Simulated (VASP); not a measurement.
Here is a VASP 6.6.1 calculation.

INCAR

```
SYSTEM = TaN
PREC = Accurate
ENCUT = 520
EDIFF = 1E-6
ISMEAR = 0
SIGMA = 0.05
LREAL = .False.
LASPH = .True.
NELM = 100
ALGO = Fast
ISIF = 2
LWAVE = .False.
LCHARG = .True.
ISPIN = 2
MAGMOM = 0.5 0.5 0 0
LORBIT = 11
LMAXMIX = 4
LDAU = .True.
LDAUTYPE = 2
LDAUL = 2 -1
LDAUU = 6 0
LDAUJ = 0 0
LDAUPRINT = 1
LELF = .True.
LVHAR = .True.
```

Contents of KPOINTS:

```
Automatic mesh
0
Gamma
  7 7 4
  0 0 0
```

POSCAR

```
TaN
1.0
    3.0480018400      0.0000000000      0.0000000000
   -1.5240009200      2.6396470300      0.0000000000
    0.0000000000      0.0000000000      4.9179997800
Ta N
2 2
Direct
    0.0000000000      0.0000000000      0.0000000000
    0.0000000000      0.0000000000      0.5000000000
    0.3333333333      0.6666666667      0.2500000000
    0.6666666667      0.3333333333      0.7500000000
```

Potentials or basis: VASP PAW LDA potentials, release 64 (Ta_pv, N).

Run with:

```console
$ cat potpaw_LDA.64/Ta_pv/POTCAR potpaw_LDA.64/N/POTCAR > POTCAR
$ mpirun -np 1 vasp_std > vasp.out
```

Problem. What does it give for the net moment?

Solution. 0.00 μB per cell.

Problem. Predict the pressure.

Solution. 65.8 GPa.

Stress tensor (GPa, compression positive):
```
 35.53   0.00   0.00
  0.00  35.53   0.00
  0.00   0.00 126.35
```

Caveat: the pressure on the cell as given is tens of GPa. The state reached can hang on the start; a lower one may exist.

Run time: the LDA+U single point behind this (4 atoms in its input) took 26 s of wall time on one MPI rank of Intel Xeon Platinum 8488C (Sapphire Rapids). The host was shared with other jobs, which can slow a run.
